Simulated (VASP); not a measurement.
# TlCl (Fm-3m) in VASP: phonons with PBE+D3(BJ)

Aim: the phonons of TlCl with PBE+D3(BJ).

Program: VASP 6.6.1. These are calculated values, not measurements. Logs are shortened: lines on timing, memory, paths and dates and some standing lists are left out, and cuts for length are marked.

## (1) The crystal as given

The structure is cubic, space group Fm-3m (No. 225). Conventional cell: a = 5.626 Å, b = 5.626 Å, c = 5.626 Å, α = 90.00°, β = 90.00°, γ = 90.00°. Tl (site symmetry m-3m) has 6 Cl at 2.81 Å as nearest neighbours. Cl (site symmetry m-3m) has 6 Tl at 2.81 Å as nearest neighbours.

The cell comes from a database or a generator and needn't be the stable form of this composition.

## (2) Phonons, PBE+D3(BJ)

Contents of INCAR:

```
SYSTEM = TlCl
PREC = Accurate
ENCUT = 520
EDIFF = 1E-8
ISMEAR = 0
SIGMA = 0.01
LREAL = .FALSE.
LASPH = .TRUE.
NELM = 100
ALGO = Normal
ISIF = 2
LWAVE = .FALSE.
LCHARG = .TRUE.
GGA = PE
IVDW = 12
IBRION = 6
NFREE = 2
POTIM = 0.015
NSW = 1
```

Contents of KPOINTS:

```
Automatic mesh
0
G
  8 8 8
  0 0 0
```

Contents of POSCAR:

```
TlCl
1.0
    0.0000000000      2.8128433957      2.8128433957
    2.8128433957      0.0000000000      2.8128433957
    2.8128433957      2.8128433957      0.0000000000
Tl Cl
1 1
Direct
    0.0000000000      0.0000000000      0.0000000000
    0.5000000000      0.5000000000      0.5000000000
```

Potentials or basis: VASP PAW PBE potentials, release 64 (Tl_d, Cl).

On the command line:

```sh
> cat potpaw_PBE.64/Tl_d/POTCAR potpaw_PBE.64/Cl/POTCAR > POTCAR
> mpirun -np 1 vasp_std > vasp.out
```

OUTCAR:

```text
SYSTEM = TlCl
   PREC = Accurate
   ENCUT = 520
   EDIFF = 1E-8
   ISMEAR = 0
   LREAL = .FALSE.
   LASPH = .TRUE.
   NELM = 100
   ISIF = 2
   GGA = PE
   IVDW = 12
   IBRION = 6
   NFREE = 2
   POTIM = 0.015
   NSW = 1
 IVDW          = 12

 ion  position               nearest neighbor table
   1  0.000  0.000  0.000-   2 2.81   2 2.81   2 2.81   2 2.81   2 2.81   2 2.81
   2  0.500  0.500  0.500-   1 2.81   1 2.81   1 2.81   1 2.81   1 2.81   1 2.81

  LATTYP: Found a face centered cubic cell.
 ALAT       =     5.6256867914

  Lattice vectors:

 A1 = (   0.0000000000,   2.8128433957,   2.8128433957)
 A2 = (   2.8128433957,   0.0000000000,   2.8128433957)
 A3 = (   2.8128433957,   2.8128433957,   0.0000000000)

Analysis of symmetry for initial positions (statically):
=====================================================================
 Subroutine PRICEL returns:
 Original cell was already a primitive cell.

 Routine SETGRP: Setting up the symmetry group for a
 face centered cubic supercell.

 Subroutine GETGRP returns: Found 48 space group operations
 (whereof 48 operations were pure point group operations)
 out of a pool of 48 trial point group operations.

The static configuration has the point symmetry O_h .

Analysis of symmetry for dynamics (positions and initial velocities):
=====================================================================
 Subroutine PRICEL returns:
 Original cell was already a primitive cell.

 Routine SETGRP: Setting up the symmetry group for a
 face centered cubic supercell.

 Subroutine GETGRP returns: Found 48 space group operations
 (whereof 48 operations were pure point group operations)
 out of a pool of 48 trial point group operations.

The dynamic configuration has the point symmetry O_h .

 Subroutine INISYM returns: Found 48 space group operations
 (whereof 48 operations are pure point group operations),
 and found     1 'primitive' translations

----------------------------------------------------------------------------------------

                                     Primitive cell

  volume of cell :      44.5109

  direct lattice vectors                    reciprocal lattice vectors
     0.000000000  2.812843396  2.812843396    -0.177756074  0.177756074  0.177756074
     2.812843396  0.000000000  2.812843396     0.177756074 -0.177756074  0.177756074
     2.812843396  2.812843396  0.000000000     0.177756074  0.177756074 -0.177756074

  length of vectors
     3.977961279  3.977961279  3.977961279     0.307882552  0.307882552  0.307882552

  position of ions in fractional coordinates (direct lattice)
     0.000000000  0.000000000  0.000000000
     0.500000000  0.500000000  0.500000000

  ion indices of the primitive-cell ions
   primitive index   ion index
                 1           1
                 2           2

----------------------------------------------------------------------------------------

 KPOINTS: Automatic mesh

Automatic generation of k-mesh.
 Grid dimensions read from file:
 generate k-points for:    8    8    8

 Generating k-lattice:

  Cartesian coordinates                     Fractional coordinates (reciprocal lattice)
    -0.022219509  0.022219509  0.022219509     0.125000000  0.000000000  0.000000000
     0.022219509 -0.022219509  0.022219509     0.000000000  0.125000000  0.000000000
     0.022219509  0.022219509 -0.022219509     0.000000000  0.000000000  0.125000000

  Length of vectors
     0.038485319  0.038485319  0.038485319

  Shift w.r.t. Gamma in fractional coordinates (k-lattice)
     0.000000000  0.000000000  0.000000000

 Subroutine IBZKPT returns following result:
 ===========================================

 Found     29 irreducible k-points:

 Following reciprocal coordinates:
            Coordinates               Weight
  0.000000  0.000000  0.000000      1.000000
  0.125000  0.000000  0.000000      8.000000
  0.250000  0.000000  0.000000      8.000000
  0.375000  0.000000  0.000000      8.000000
  0.500000  0.000000  0.000000      4.000000
  0.125000  0.125000  0.000000      6.000000
[... 16 lines left out ...]
  0.500000  0.250000  0.125000     48.000000
 -0.375000  0.250000  0.125000     24.000000
 [... further k-points ...]
   k-points           NKPTS =     29   k-points in BZ     NKDIM =     29   number of bands    NBANDS=     14
   number of dos      NEDOS =    301   number of ions     NIONS =      2
   total plane-waves  NPLWV =  27000
   dimension x,y,z NGX =    30 NGY =   30 NGZ =   30
   dimension x,y,z NGXF=    60 NGYF=   60 NGZF=   60
   ions per type =               1   1
   NGX,Y,Z   is equivalent  to a cutoff of  12.54, 12.54, 12.54 a.u.
   NGXF,Y,Z  is equivalent  to a cutoff of  25.08, 25.08, 25.08 a.u.
 SYSTEM =  TlCl
   PREC   = accura    normal or accurate (medium, high low for compatibility)
   ISTART =      0    job   : 0-new  1-cont  2-samecut
   ICHARG =      2    charge: 1-file 2-atom 10-const
   ISPIN  =      1    spin polarized calculation?
   LNONCOLLINEAR =      F non collinear calculations
   LSORBIT =      F    spin-orbit coupling
   LASPH  =      T    aspherical Exc in radial PAW
   ENCUT  =  520.0 eV  38.22 Ry    6.18 a.u.   7.40  7.40  7.40*2*pi/ulx,y,z
   NELM   =    100;   NELMIN=  2; NELMDL= -5     # of ELM steps
   EDIFF  = 0.1E-07   stopping-criterion for ELM
   LREAL  =      F    real-space projection
   EDIFFG = 0.1E-06   stopping-criterion for IOM
   NSW    =     61    number of steps for IOM
   IBRION =      6    ionic relax: 0-MD 1-quasi-New 2-CG
   NFREE  =      2    steps in history (QN), initial steepest desc. (CG)
   ISIF   =      2    stress and relaxation
   ISYM   =      2    0-nonsym 1-usesym 2-fastsym
   POTIM  = 0.0150    time-step for ionic-motion
   TEBEG  =    0.0;   TEEND  =   0.0 temperature during run
   PSTRESS=    0.0 pullay stress
   NELECT =      20.0000    total number of electrons
   NUPDOWN=      -1.0000    fix difference up-down
   EMIN   =  10.00;   EMAX   =-10.00  energy-range for DOS
   EFERMI =   0.00;   METHOD = LEGACY
   ISMEAR =     0;   SIGMA  =   0.01  broadening in eV -4-tet -1-fermi 0-gaus
   EFERMI_NEDOS =   21; number of points for ismear=-14 and -15
   IALGO  =     38    algorithm
   IMIX   =      4    mixing-type and parameters
     AMIX     =   0.40;   BMIX     =  1.00
     AMIX_MAG =   1.60;   BMIX_MAG =  1.00
  volume/ion in A,a.u.               =      22.26       150.19
  Fermi-wavevector in a.u.,A,eV,Ry     =   1.253899  2.369526 21.391938  1.572263
  Thomas-Fermi vector in A             =   2.387730
   LORBIT       =      0    0 simple, 1 ext, 2 COOP (PROOUT), +10 PAW based schemes
   GGA     = PE    functional components
   LHFCALC =     F    Hartree Fock is set to
   AEXX    =    0.0000 exact exchange contribution
   IVDW    =    12    specifies the selected vdW correction
   LEPSILON=     F    determine dielectric tensor
   LRPA    =     F    only Hartree local field effects (RPA)
 finite differences with symmetry
 non-spin polarized calculation
 Gauss-broadening in eV      SIGMA  =   0.01
  energy-cutoff  :      520.00
  volume of cell :       44.51
 maximum number of plane-waves:      1243
 NGX is ok and might be reduce to    30
   NGX = 15   NGY = 15   NGZ = 15

--------------------------------------- Ionic step        1  -------------------------------------------

 number of electron      20.0000001 magnetization

 Free energy of the ion-electron system (eV)
  ---------------------------------------------------
  ext. energy  EPLUGINS =         0.00000000
  ---------------------------------------------------
  free energy    TOTEN  =        -4.87170767 eV

  energy without entropy =       -4.87170767  energy(sigma->0) =       -4.87170767

------------------------ aborting loop because EDIFF is reached ----------------------------------------

 Edisp (eV)   -0.63241

 E8    (eV) :    -0.2843

  FORCE on cell =-STRESS in cart. coord.  units (eV):
  Direction    XX          YY          ZZ          XY          YZ          ZX
  --------------------------------------------------------------------------------------
  -------------------------------------------------------------------------------------
  Total       6.07907     6.07907     6.07907    -0.00000    -0.00000     0.00000
  in kB     218.81714   218.81714   218.81714    -0.00000    -0.00000     0.00000
  external pressure =      218.82 kB  Pullay stress =        0.00 kB
[... 141 lines left out ...]
  energy  without entropy=       -5.5036709352  energy(sigma->0) =       -5.50367094

--------------------------------------- Ionic step        5  -------------------------------------------

 number of electron      20.0000002 magnetization

 Free energy of the ion-electron system (eV)
  ---------------------------------------------------
  ext. energy  EPLUGINS =         0.00000000
  ---------------------------------------------------
  free energy    TOTEN  =        -4.87126465 eV

  energy without entropy =       -4.87126465  energy(sigma->0) =       -4.87126465

 E-fermi :   7.3668     XC(G=0): -10.1635

 val. band max:        7.2493200362   @ k =   0.5000   0.0000   0.0000
 cond. band min:       7.5446233898   @ k =   0.5000   0.0000   0.0000
 fundamental gap:      0.2953033536
 Fermi energy:         7.3667728148

 k-point     1 :       0.0000    0.0000    0.0000
  band No.  band energies     occupation
      1     -10.2323      2.00000
      2      -4.2512      2.00000
      3      -4.2512      2.00000
      4      -4.2512      2.00000
      5      -4.2281      2.00000
      6      -4.2277      2.00000
      7       1.8535      2.00000
      8       2.5195      2.00000
      9       2.5195      2.00000
     10       2.5198      2.00000
     11      14.6333      0.00000
     12      14.6333      0.00000
     13      14.6668      0.00000
     14      14.7357      0.00000
[... 375 lines left out ...]
 k-point    24 :      -0.3750    0.2500    0.1250
  band No.  band energies     occupation
      1      -9.6470      2.00000
      2      -4.4063      2.00000
      3      -4.2843      2.00000
      4      -4.2804      2.00000
      5      -4.0719      2.00000
      6      -4.0405      2.00000
      7      -0.8451      2.00000
      8       1.9342      2.00000
      9       2.5400      2.00000
     10       5.8107      2.00000
     11       8.9662      0.00000
     12      11.2956      0.00000
     13      11.3458      0.00000
     14      16.5516      0.00000

 [... further k-points ...]

------------------------ aborting loop because EDIFF is reached ----------------------------------------

 Edisp (eV)   -0.63241

 E8    (eV) :    -0.2843

  FORCE on cell =-STRESS in cart. coord.  units (eV):
  Direction    XX          YY          ZZ          XY          YZ          ZX
  --------------------------------------------------------------------------------------
  -------------------------------------------------------------------------------------
  Total       6.08356     6.07769     6.07769     0.00000     0.00000    -0.00000
  in kB     218.97848   218.76741   218.76741     0.00000     0.00000    -0.00000
  external pressure =      218.84 kB  Pullay stress =        0.00 kB
[... 17 lines left out ...]
  FREE ENERGIE OF THE ION-ELECTRON SYSTEM (eV)
  ---------------------------------------------------
  free  energy   TOTEN  =        -5.5036709397 eV

  energy  without entropy=       -5.5036709397  energy(sigma->0) =       -5.50367094

 INTERNAL STRAIN TENSORS FROM DISPLACED ATOMS
 ============================================

 INTERNAL STRAIN TENSOR FOR ION    1 for displacements in x,y,z  (eV/Angst):
          X           Y           Z          XY          YZ          ZX
  --------------------------------------------------------------------------------
  x     0.00000     0.00000     0.00000     0.00000     0.00000     0.00000
  y     0.00000     0.00000     0.00000     0.00000     0.00000     0.00000
  z     0.00000     0.00000     0.00000     0.00000     0.00000     0.00000

 INTERNAL STRAIN TENSOR FOR ION    2 for displacements in x,y,z  (eV/Angst):
          X           Y           Z          XY          YZ          ZX
  --------------------------------------------------------------------------------
  x     0.00000     0.00000     0.00000     0.00000     0.00000     0.00000
  y     0.00000     0.00000     0.00000     0.00000     0.00000     0.00000
  z     0.00000     0.00000     0.00000     0.00000     0.00000     0.00000

 Eigenvectors and eigenvalues of the dynamical matrix
 ----------------------------------------------------

   1 f  =    5.644840 THz    35.467579 2PiTHz  188.291610 cm-1    23.345174 meV
             X         Y         Z           dx          dy          dz
      0.000000  0.000000  0.000000     0.385088   -0.000000   -0.000000
      2.812843  2.812843  2.812843    -0.922880    0.000000   -0.000000

   2 f  =    5.644840 THz    35.467579 2PiTHz  188.291610 cm-1    23.345174 meV
             X         Y         Z           dx          dy          dz
      0.000000  0.000000  0.000000    -0.000000   -0.385088    0.000000
      2.812843  2.812843  2.812843     0.000000    0.922880    0.000000
[... 11 lines left out ...]
   5 f/i=    0.003728 THz     0.023423 2PiTHz    0.124351 cm-1     0.015418 meV
             X         Y         Z           dx          dy          dz
      0.000000  0.000000  0.000000     0.017093   -0.393577   -0.834573
      2.812843  2.812843  2.812843     0.007133   -0.164227   -0.348241

   6 f/i=    0.003728 THz     0.023423 2PiTHz    0.124351 cm-1     0.015418 meV
             X         Y         Z           dx          dy          dz
      0.000000  0.000000  0.000000    -0.029984    0.834039   -0.393939
      2.812843  2.812843  2.812843    -0.012511    0.348017   -0.164378

 ELASTIC MODULI CONTR FROM IONIC RELAXATION (kBar)
 Direction    XX          YY          ZZ          XY          YZ          ZX
 --------------------------------------------------------------------------------
 XX           0.0000      0.0000      0.0000      0.0000      0.0000      0.0000
 YY           0.0000      0.0000      0.0000      0.0000      0.0000      0.0000
 ZZ           0.0000      0.0000      0.0000      0.0000      0.0000      0.0000
 XY           0.0000      0.0000      0.0000      0.0000      0.0000      0.0000
 YZ           0.0000      0.0000      0.0000      0.0000      0.0000      0.0000
 ZX           0.0000      0.0000      0.0000      0.0000      0.0000      0.0000
 --------------------------------------------------------------------------------
```

It took 64 s on 1 thread of Intel Xeon 6975P-C (Granite Rapids), shared host; peak memory 0.22 GiB.

What came out:

* Highest phonon frequency at Γ, LO-TO splitting left out: 188 cm⁻¹
* Dispersion energy per atom: -0.316 eV

Phonon frequencies in cm⁻¹ (negative: imaginary):
| q point | frequencies |
| --- | --- |
| (0.000, 0.000, 0.000) | 0 0 0 188 188 188 |

Caveat: the atoms weren't relaxed first, which shifts response properties.
